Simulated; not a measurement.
## TaRu: relaxation of cell and atoms with PBEsol

TaRu:

```
Ta Ru
1.0
     3.18700    0.00000    0.00000
     0.00000    3.18700    0.00000
     0.00000    0.00000    3.18700
Ta Ru
1 1
Cartesian
  1.5935 1.5935 1.5935
  0.0000 0.0000 0.0000
```

| Property | Result |
| --- | --- |
| Program | unnamed code |
| Task | relaxation of cell and atoms |
| Functional | PBEsol |
| Potentials or basis | built-in PAW |
| Cutoff | 420 eV (not typed: the program's choice for these potentials) |
| k mesh | 8 × 8 × 8 |
| Occupations | fermi-dirac, width 0.05 eV |
| Spin | no spin polarisation |
| Target pressure | 20 GPa |
| Target pressure (GPa) | 20 |

* Relaxed volume: 14.54 Å³/atom
* Relaxed cell: a = 3.075 Å, b = 3.075 Å, c = 3.075 Å, α = 90.00°, β = 90.00°, γ = 90.00°
* Space group after relaxing (to 0.05 Å): Pm-3m (No. 221)
* Energy change on relaxing (the enthalpy is what falls): +33.2 meV/atom
* Ionic steps: 6
* Pressure after relaxing: 20.0 GPa
* Band gap on the k mesh: none (metal or under the smearing width)

Step by step:
```tsv
step	energy change (eV)	largest force (eV/Å)	volume (Å³)
1	0.0000	0.0000	32.37
2	0.2752	0.0000	27.86
3	0.0418	0.0000	29.27
4	0.0638	0.0000	29.09
5	0.0652	0.0000	29.07
6	0.0664	0.0000	29.07
```

Final structure:
```xyz
2
Lattice="3.0749 0.0000 0.0000 0.0000 3.0749 0.0000 0.0000 0.0000 3.0749" Properties=species:S:1:pos:R:3 pbc="T T T"
Ta    1.5375    1.5375    1.5375
Ru    0.0000    0.0000    0.0000
```

Levels at points of the mesh, in eV from the Fermi level:
| k point | band 11 | band 12 | band 13 | band 14 | band 15 | band 16 | band 17 | band 18 |
| --- | --- | --- | --- | --- | --- | --- | --- | --- |
| (0.00, 0.00, 0.00) | -6.77 | -2.71 | -2.71 | -2.71 | 1.07 | 1.07 | 4.60 | 4.60 |
| (0.00, 0.00, -0.50) | -4.50 | -2.85 | -2.66 | -2.66 | -1.58 | -0.12 | -0.12 | 1.04 |
| (0.00, -0.50, -0.50) | -4.66 | -4.66 | -0.39 | 0.13 | 0.76 | 0.76 | 1.79 | 4.59 |
| (-0.50, -0.50, -0.50) | -4.12 | -3.33 | -3.33 | -3.33 | -0.30 | -0.30 | 4.81 | 4.81 |

It took 5 s on 2 threads of AMD EPYC 7R13 Processor (Zen 3) (shared host), peak memory 0.37 GiB.

Caveat: the plane-wave basis is chosen anew once the cell has moved, so the energies of steps on either side of that aren't comparable; the PAW data sets come from PBE, with cores solved anew for the run's functional, which leaves a small shift of forces and pressure. The run has no spin-orbit coupling, so splittings on Ta are missing.
